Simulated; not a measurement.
**TaF3: the effect of functional**

TaF3:

```xyz
4
Lattice="3.8216 0.0000 0.0000 0.0000 3.8216 0.0000 0.0000 0.0000 3.8216" Properties=species:S:1:pos:R:3 pbc="T T T"
Ta    0.0000    0.0000    0.0000
F     0.0000    0.0000    1.9108
F     0.0000    1.9108    0.0000
F     1.9108    0.0000    0.0000
```

The cell isn't the ideal one: volume scaled by 0.94.

Alike in all runs:

* Program: an electronic-structure code
* Task: single point
* Potentials or basis: all-electron LAPW, scalar-relativistic
* Cutoff: 490 eV (chosen from the basis error)
* Basis error allowed: 0.002 eV/atom
* k mesh: 7 × 7 × 7
* Occupations: fermi-dirac, width 0.05 eV
* Spin: no spin polarisation

```csv
functional,pressure (GPa)
LDA,?
PBEsol,34.3
r2SCAN,36.5
```

Q: What does the run with functional LDA give?

A: Pressure 29.1 GPa.

Wall times with 4 atoms in the input: LDA single point, 13 s; r2SCAN single point, 16 s; PBEsol single point, 17 s. They ran on 2 threads of Arm Neoverse V2. Each time covers all that its run computed. The hosts were shared, and the program was a development build.
